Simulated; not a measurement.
# NdSb (Fm-3m): elastic constants with PBEsol

Aim: the elastic constants of NdSb with PBEsol.

All numbers are computed with an electronic-structure code; they aren't measurements. Logs are shortened: lines on timing, memory, paths and dates and some standing lists are left out, and cuts for length are marked.

## Step 1: The structure

It takes space group Fm-3m (No. 225, cubic). The conventional cell has a = 6.338 Å, b = 6.338 Å, c = 6.338 Å, α = 90.00°, β = 90.00°, γ = 90.00°. Nd (site symmetry m-3m) has 6 Sb at 3.17 Å as nearest neighbours. Around Sb (site symmetry m-3m) lie 6 Nd at 3.17 Å.

## Step 2: Elastic constants, PBEsol, collinear spin, ferromagnetic start

input.yaml reads:

```yaml
crystal:
  lattice:
    - [0.0, 3.169, 3.169]
    - [3.169, 0.0, 3.169]
    - [3.169, 3.169, 0.0]
  atoms:
    - { symbol: Nd, position: [0.0, 0.0, 0.0], spin: 3.0 }
    - { symbol: Sb, position: [0.5, 0.5, 0.5] }
hamiltonian:
  xc: pbesol
  pseudopotentials: { kind: paw }
magnetization:
  spin_polarized: true
kpoints:
  mp_grid: { grid: [5, 5, 5] }
scf:
  occupations: { method: fermi_dirac, width: 0.05 }
output:
  forces: true
  stress: true
elastic:
  mode: relaxed_ion
  stencil: two_point
```

Potentials or basis: built-in PAW.

Launch:

```sh
$ dft run input.yaml --threads 2 --pin off --max-ram 5632MiB --backend cpu --events-out ev --progress --plain --runs-dir out
```

What it wrote:

```text
Warning: where an SCF of this run starts from atoms to list the orders of its open shells, Nd (site 0, from 0) starts with 3.13 μB on its 4f shell, in the place of the 3.00 μB that the deck gives it: an open f shell starts with all that it can hold by Hund's first rule. To start from spheres of the given moment, type scf.initial_density.shell_occupations: []
Warning: RAYON_NUM_THREADS=2 ignored (pool sized by the plan → 2); use --threads N
band count auto-derived: 23 (N_el = 29.0; filled up to band 15; 20 by the electrons, moments and atoms)
Engine: dft, x86_64-unknown-linux-gnu
Pseudopotentials: kind: paw
Pseudopotential: Nd, paw, valence charge 14, recommended cutoff 420 eV (normal), Nd.paw
Pseudopotential: Sb, paw, valence charge 15, recommended cutoff 420 eV (normal), Sb.paw
Functional definition: PBEsol
  exchange = pbesol_x
  correlation = pbesol_c
Crystal: 2 atoms, lattice volume = 63.650 Å³
Basis set: ecut = 420 eV, 1243 PW (Γ), exchange–correlation on 60×60×60 points (8 copies of the dense FFT grid, shifted against one another)
Bands: 23, of which v1, the nominal top of the filled ones, is band 15 counted from 1 (14 counted from 0)
Symmetry: 48 space group operations
Space group: Fm-3m (ITA 225), of the structure as read, at distance tolerance 4.0e-5 Å
Magnetic group: BNS 225.116 (UNI 1618), of the structure as read, at distance tolerance 4.0e-5 Å
k-points: 10 of 125
Non-local potential: Nd, projectors of the file, l = 0: 3, l = 1: 2, l = 2: 2, l = 3: 3
Non-local potential: Sb, projectors of the file, l = 0: 2, l = 1: 2, l = 2: 2, l = 3: 2
PAW form: soft (Blöchl's): semilocal exchange-correlation on the pseudo side does not see the compensation charge
PAW frozen core: Nd, regenerated for the run's functional, and the local potential with it (the file was generated under x = pbe(κ = 0.804, μ = 0.2195149727645171), c = pbe(β = 0.06672455060314922))
PAW frozen core: Sb, regenerated for the run's functional, and the local potential with it (the file was generated under x = pbe(κ = 0.804, μ = 0.2195149727645171), c = pbe(β = 0.06672455060314922))
PAW one-centre angular grid: Nd, 590 points (default); XC on 64 Gauss nodes
PAW one-centre angular grid: Sb, 590 points (default); XC on 64 Gauss nodes
Initial density: superposition of atomic densities (chi_scale 0.1, normalization cell, long waves kept (reshape's long-wave potential 0.00 eV rms))
Initial wavefunctions: pseudopotential atomic-orbital guess
Functional: x = pbesol(κ = 0.804, μ = 0.12345679012345678), c = pbesol(β = 0.046)
SCF 1 converged in 14 iterations: F = -13645.782493 eV  dr2 = 2.21e-9
Symmetry: 24 space group operations
k-points: 11 of 125
SCF 2 converged in 23 iterations: F = -13645.788362 eV  dr2 = 6.66e-10
Initial density: read from a saved state, or passed on in memory by an earlier SCF of this step, an earlier step, the calling program or the single point that the run made first
Stability of the state it starts from, as read at its close in the collinear treatment: not read negative (Ritz values of 1 − χ₀K, real part plus size of imaginary part, from 0.13 to 0.26, by its mixing steps under the symmetry group of the SCF that read it); nothing settles its magnetic order
Starting moments: Σ|m| = 3 μB on 1 of 2 sites; this step starts from the density that it was given
iter 1 solved again at ethr=2.09e-7 eV; its pass at ethr=3.10e-3 eV (dr2=6.07e-5 eV) is discarded
SCF iter   1: F=—  HF=-13645.788363 eV  |F-HF|=—  |Δ(HF+E_count)|=         —  Δρ=8.33e-7 (↑8.33e-7 ↓4.68e-7)  dr2=4.18e-10  dr2_m=1.12e-10  M=3.098 μB ∫|m|=3.342 μB  β_m=0.65  ethr=2.09e-7  ⟨swp⟩=3.2  Hψ=3695  notcnv=0
eigensolver tolerance schedule: the retry pair's looser diagonalisation over-reported the residual by 145263.98 of it (diagonalisation noise at an unbounded share of the residual, at the tolerance the schedule requests for it); recorded, not acted on — ethr = c·dr2/N_el stays at c = 1.0e-1
preconditioner: auto → none  [insulator: Δε(μ)=0.113 eV  Ē_g=9.866 eV  σ=0.050 eV  W_gap=0.50  n_scr=14 (ndim 8)  ℏωp=19.2 eV  f_vac=0.000  D(μ)=2.30/eV (n_scr^D=14)  ε∞_Penn≈4.8]
SCF iter   2: F=—  HF=-13645.788362 eV  |F-HF|=—  |Δ(HF+E_count)|=   5.89e-7  Δρ=6.11e-7 (↑6.11e-7 ↓3.45e-7)  dr2=7.04e-10  dr2_m=2.82e-11  M=3.098 μB ∫|m|=3.342 μB  β_m=0.35  ethr=1.44e-12  ⟨swp⟩=4.0  Hψ=1346  notcnv=0
SCF iter   3: F=—  HF=-13645.788362 eV  |F-HF|=—  |Δ(HF+E_count)|=  2.33e-10  Δρ=2.78e-7 (↑2.78e-7 ↓1.69e-7)  dr2=5.63e-11  dr2_m=1.82e-11  M=3.098 μB ∫|m|=3.342 μB  β_m=0.41  ethr=1.44e-12  ⟨swp⟩=2.0  Hψ=804  notcnv=0
SCF iter   4: F=—  HF=-13645.788362 eV  |F-HF|=—  |Δ(HF+E_count)|=  9.09e-12  Δρ=1.60e-7 (↑1.60e-7 ↓1.19e-7)  dr2=1.38e-11  dr2_m=8.14e-12  M=3.098 μB ∫|m|=3.342 μB  β_m=0.70  ethr=1.94e-13 (applied; sched 1.00e-12)  ⟨swp⟩=2.5  Hψ=775  notcnv=0
SCF iter   5: F=—  HF=-13645.788362 eV  |F-HF|=—  |Δ(HF+E_count)|=  2.55e-11  Δρ=1.15e-7 (↑1.15e-7 ↓1.36e-8)  dr2=1.15e-11  dr2_m=1.64e-12  M=3.098 μB ∫|m|=3.342 μB  β_m=0.58  ethr=4.75e-14 (applied; sched 1.00e-12)  ⟨swp⟩=2.1  Hψ=781  notcnv=0
SCF iter   6: F=—  HF=-13645.788362 eV  |F-HF|=—  |Δ(HF+E_count)|=  3.64e-12  Δρ=5.19e-8 (↑5.19e-8 ↓5.71e-9)  dr2=1.87e-12  dr2_m=4.10e-13  M=3.098 μB ∫|m|=3.342 μB  β_m=0.79  ethr=3.98e-14 (applied; sched 1.00e-12)  ⟨swp⟩=2.0  Hψ=692  notcnv=0
SCF iter   7: F=—  HF=-13645.788362 eV  |F-HF|=—  |Δ(HF+E_count)|=  3.64e-12  Δρ=2.72e-8 (↑2.72e-8 ↓1.40e-8)  dr2=2.24e-13  dr2_m=1.82e-13  M=3.098 μB ∫|m|=3.342 μB  β_m=0.90  ethr=6.43e-15 (applied; sched 1.00e-12)  ⟨swp⟩=2.0  Hψ=862  notcnv=0
SCF iter   8: F=—  HF=-13645.788362 eV  |F-HF|=—  |Δ(HF+E_count)|=  3.64e-12  Δρ=1.41e-8 (↑1.41e-8 ↓7.38e-9)  dr2=1.02e-13  dr2_m=4.31e-14  M=3.098 μB ∫|m|=3.342 μB  β_m=0.95  ethr=7.71e-16 (applied; sched 1.00e-12)  ⟨swp⟩=2.0  Hψ=862  notcnv=0
SCF iter   9: F=—  HF=-13645.788362 eV  |F-HF|=—  |Δ(HF+E_count)|=  1.82e-12  Δρ=5.77e-9 (↑5.77e-9 ↓3.26e-9)  dr2=2.97e-14  dr2_m=6.30e-15  M=3.098 μB ∫|m|=3.342 μB  β_m=0.97  ethr=3.52e-16 (applied; sched 1.00e-12)  ⟨swp⟩=2.0  Hψ=615  notcnv=0
SCF iter  10: F=—  HF=-13645.788362 eV  |F-HF|=—  |Δ(HF+E_count)|=  1.82e-12  Δρ=1.16e-8 (↑1.16e-8 ↓9.10e-10)  dr2=1.01e-13  dr2_m=1.90e-14  M=3.098 μB ∫|m|=3.342 μB  β_m=0.99  ethr=3.45e-16 (applied; sched 1.00e-12)  ⟨swp⟩=1.9  Hψ=674  notcnv=0
SCF iter  11: F=-13645.788362 eV  HF=-13645.788362 eV  |F-HF|=0.00e0  |Δ(HF+E_count)|=  1.82e-12  Δρ=5.00e-9 (↑5.00e-9 ↓4.52e-10)  dr2=1.95e-14  dr2_m=3.52e-15  M=3.098 μB ∫|m|=3.342 μB  ethr=1.00e-12  ⟨swp⟩=1.7  Hψ=1153  notcnv=0
[... 86 lines left out ...]
SCF iter   8: F=—  HF=-13645.788328 eV  |F-HF|=—  |Δ(HF+E_count)|=  1.82e-12  Δρ=1.60e-7 (↑1.60e-7 ↓1.47e-8)  dr2=1.65e-11  dr2_m=3.47e-12  M=3.098 μB ∫|m|=3.342 μB  β_m=0.60  ethr=1.30e-13 (applied; sched 1.00e-12)  ⟨swp⟩=1.0  Hψ=1709  notcnv=0  defer=93
SCF iter   9: F=—  HF=-13645.788328 eV  |F-HF|=—  |Δ(HF+E_count)|=  1.82e-12  Δρ=2.57e-8 (↑2.57e-8 ↓3.90e-9)  dr2=2.26e-13  dr2_m=1.00e-13  M=3.098 μB ∫|m|=3.342 μB  β_m=0.73  ethr=5.69e-14 (applied; sched 1.00e-12)  ⟨swp⟩=1.0  Hψ=1708  notcnv=0  defer=93
SCF iter  10: F=—  HF=-13645.788328 eV  |F-HF|=—  |Δ(HF+E_count)|=  1.82e-12  Δρ=3.38e-8 (↑3.38e-8 ↓4.06e-9)  dr2=5.18e-13  dr2_m=1.61e-13  M=3.098 μB ∫|m|=3.342 μB  β_m=0.73  ethr=1.00e-12  ⟨swp⟩=4.5  Hψ=5703  notcnv=0
SCF iter  11: F=—  HF=-13645.788328 eV  |F-HF|=—  |Δ(HF+E_count)|=  3.64e-12  Δρ=2.40e-8 (↑2.40e-8 ↓4.99e-9)  dr2=2.17e-13  dr2_m=8.14e-14  M=3.098 μB ∫|m|=3.342 μB  β_m=0.77  ethr=1.79e-15 (applied; sched 1.00e-12)  ⟨swp⟩=2.3  Hψ=2746  notcnv=0  defer=93
SCF iter  12: F=—  HF=-13645.788328 eV  |F-HF|=—  |Δ(HF+E_count)|=  3.64e-12  Δρ=4.07e-8 (↑4.07e-8 ↓5.14e-9)  dr2=5.19e-13  dr2_m=2.04e-13  M=3.098 μB ∫|m|=3.342 μB  β_m=0.59  ethr=1.00e-12  ⟨swp⟩=4.4  Hψ=5630  notcnv=0
SCF iter  13: F=—  HF=-13645.788328 eV  |F-HF|=—  |Δ(HF+E_count)|=  5.46e-12  Δρ=1.55e-8 (↑1.55e-8 ↓2.96e-9)  dr2=1.04e-13  dr2_m=4.54e-14  M=3.098 μB ∫|m|=3.342 μB  β_m=0.79  ethr=1.79e-15 (applied; sched 1.00e-12)  ⟨swp⟩=2.0  Hψ=2820  notcnv=0  defer=93
SCF iter  14: F=-13645.788328 eV  HF=-13645.788328 eV  |F-HF|=3.64e-12  |Δ(HF+E_count)|=  1.82e-12  Δρ=8.67e-9 (↑8.67e-9 ↓9.22e-10)  dr2=5.65e-14  dr2_m=1.12e-14  M=3.098 μB ∫|m|=3.342 μB  ethr=1.00e-12  ⟨swp⟩=3.2  Hψ=4467  notcnv=0
SCF 7 converged in 14 iterations: F = -13645.788328 eV  dr2 = 5.65e-14
SCF converged after 11 iterations
Magnetization: 3.0977 μB (16.0489 up, 12.9511 down)
Absolute magnetization: 3.3428 μB (∫|ρ↑−ρ↓|, with the PAW one-centre terms)
Spin contamination: 0.0759 ħ² per cell (⟨S²⟩ above its minimum at these occupations)
Per-site moments (μB) at R_I (Å): [(3.1552674982082647, 1.3072124999999999), (-0.0993800763651419, 1.3072124999999999)]
Free energy (F): -13645.788362 eV
Harris-Foulkes:  -13645.788362 eV  (|F-HF|=0.00e0)
Internal energy: -13645.764518 eV  (E = F + TS)
E sigma→0 (E₀):  -13645.776440 eV
Entropy (-TS):   -0.023844 eV (-11.922 meV/atom)
Fermi energy:    10.251469 eV
--- Per-component energies (eV) ---
  E_band       = -183.525970
  E_kinetic    = 567.529548
  E_local      = -2388.931963  (includes V_loc(G=0)·N_el)
  E_nonlocal   = 416.300872
  E_hartree    = 1042.812098
  E_xc         = -360.423422
  E_vxc        = -338.590486  (∫ρ·V_xc dr)
  E_paw        = -10211.135268  (= ΣΔE_a)
  E_vpaw       = -525.458138  (= ΣTr[D̂ρ^β])
  E_aug_tail   = -0.000002  (compensation charges beyond the density's cutoff)
  E_ewald      = -2712.616421
  E_core_change = 0.700039  (= ΣΔE_core)
  E_smearing   = -0.023844  (= −TS)
  E_closure    = 0.000000  (closes the sum)
  Σ components = -13645.788362   (vs F -13645.788362, Δ=0.00e0)
--- Forces (eV/Å), atoms counted from 1 ---
  atom   1  Nd    -0.00000000     0.00000000     0.00000000
  atom   2  Sb     0.00000000    -0.00000000    -0.00000000
  max |Σ_I F_I| component: 8.56e-29 eV/Å
--- Stress (GPa, compression-positive) ---
       -0.625715      -0.000000       0.000000
       -0.000000      -0.625715       0.000000
        0.000000       0.000000      -0.625715
  P = ⅓ Tr σ = -0.6257 GPa (-6.257 kbar)
--- Band table (eV; the first three rows and the last of 22) ---
  k-point 0 ↑: bands = ["-26.8746", "-17.2802", "-17.2802", "-17.2495", "-17.2495", "-17.2495", "-7.9772", "-7.9772", "-7.9772", "1.1602", "9.7120", "9.7120", "9.7120", "10.0744", "10.0744", "10.0744", "10.4944", "11.7328", "11.7328", "11.7328", "12.1053", "12.1053", "12.1053"]
  k-point 1 ↑: bands = ["-26.8708", "-17.2814", "-17.2814", "-17.2493", "-17.2488", "-17.2488", "-8.0634", "-7.9771", "-7.9771", "1.5749", "8.8745", "9.4953", "9.4953", "9.9228", "9.9232", "9.9232", "10.4572", "10.6771", "10.7571", "10.7571", "12.3481", "12.3481", "12.5956"]
  k-point 2 ↑: bands = ["-26.8648", "-17.2833", "-17.2833", "-17.2489", "-17.2475", "-17.2475", "-8.1962", "-7.9769", "-7.9769", "2.4057", "7.1599", "8.9041", "8.9041", "9.8138", "9.8138", "9.8870", "10.4020", "10.4658", "10.4658", "10.6100", "13.4627", "13.4996", "13.4996"]
  k-point 10 ↓: bands = ["-25.4455", "-17.3003", "-17.2959", "-17.2680", "-17.2665", "-17.2649", "-7.1010", "-7.0319", "-6.9698", "2.2116", "8.1377", "9.0506", "9.0689", "11.7199", "11.9690", "12.0158", "12.0405", "12.5022", "12.5149", "12.7592", "13.2400", "14.1002", "14.6379"]
--- Elastic constants: 2 strain directions × 2 members + reference (group order 24) ---
  dense FFT box of the reference and of every strained cell: 30×30×30
  strains applied: 11, 23; error gains: componentwise 1.00 (the most a stress slope's error grows in a printed constant), spectral 1.73 (1 for all six strains in a standard setting)
  C = ∂σ_k/∂η_j (tension-positive GPa; Voigt order 11 22 33 23 13 12):
       124.293      7.250      7.250      0.000     -0.000      0.000
         7.250    124.293      7.250      0.000     -0.000      0.000
         7.250      7.250    124.293      0.000     -0.000      0.000
        -0.000      0.000      0.000     12.005      0.000      0.000
         0.000      0.000      0.000      0.000     12.005      0.000
         0.000     -0.000     -0.000     -0.000     -0.000     12.005
  reference stress σ⁰ (GPa):      0.626      0.626      0.626     -0.000     -0.000      0.000
  C* (energy form; C + prestress term) asymmetry max|C*_kj − C*_jk| = 3.457e-4 GPa — a small one proves nothing (zero by symmetry where the batch's group is 432, −43m or m−3m); a large one is finite-difference/SCF noise where every solve meets its electron count
  moduli (Voigt/Reuss/Hill, GPa): K = 46.26/46.26/46.26   G = 30.61/17.60/24.11   E = 61.62   ν = 0.278
  mechanically stable: yes (min eigenvalue of sym C = 12.00 GPa)
  strain η (Voigt 11):  stress-route row diagonal C_11 = 124.29 GPa, energy-path curvature d²(F+E_count+ΔE)/dδ²/Ω₀ = 124.31 GPa
         δ    σ_11 (GPa)             F (eV)   n_scf  n_hpsi   n_pw
    -2.000e-3       0.3736      -13645.7887335      17   35518   1253   relax 0 steps, max|allowed force component| 5.05e-29 eV/Å
     2.000e-3       0.8708      -13645.7877490      13   27584   1263   relax 0 steps, max|allowed force component| 5.05e-29 eV/Å
  strain η (Voigt 23):  stress-route row diagonal C_44 = 12.00 GPa, energy-path curvature d²(F+E_count+ΔE)/dδ²/Ω₀ = 11.63 GPa
         δ    σ_23 (GPa)             F (eV)   n_scf  n_hpsi   n_pw
    -2.000e-3      -0.0240      -13645.7883276      30   96792   1259   relax 0 steps, max|allowed force component| 1.55e-28 eV/Å
     2.000e-3       0.0240      -13645.7883276      14   51276   1259   relax 0 steps, max|allowed force component| 1.78e-28 eV/Å
```

Wall time 15 s (2 threads of Intel Xeon 6975P-C (Granite Rapids), shared host); peak memory 0.52 GiB.

Results:

```yaml
Free_energy: -13645.7884 eV
Pressure: -0.6 GPa
Band_gap_on_the_k_mesh: none (metal or under the smearing width)
Net_moment: 3.10 μB per cell
Absolute_moment: 3.34 μB per cell
Site_moments: Nd +3.16; Sb -0.10 μB
```

Caveat: the magnetic or orbital state may not be the lowest; this version of the program is known to err on some quantities of such runs, which are left out of the summary and shouldn't be taken from the log; spin-orbit coupling is left out, which moves the levels of the heavy elements; without U or exact exchange the f levels are misplaced, which can close gaps and shift moments and volumes; the PAW data sets come from PBE, with cores solved anew for the run's functional, which leaves a small shift of forces and pressure. The state reached can hang on the start; a lower one may exist.
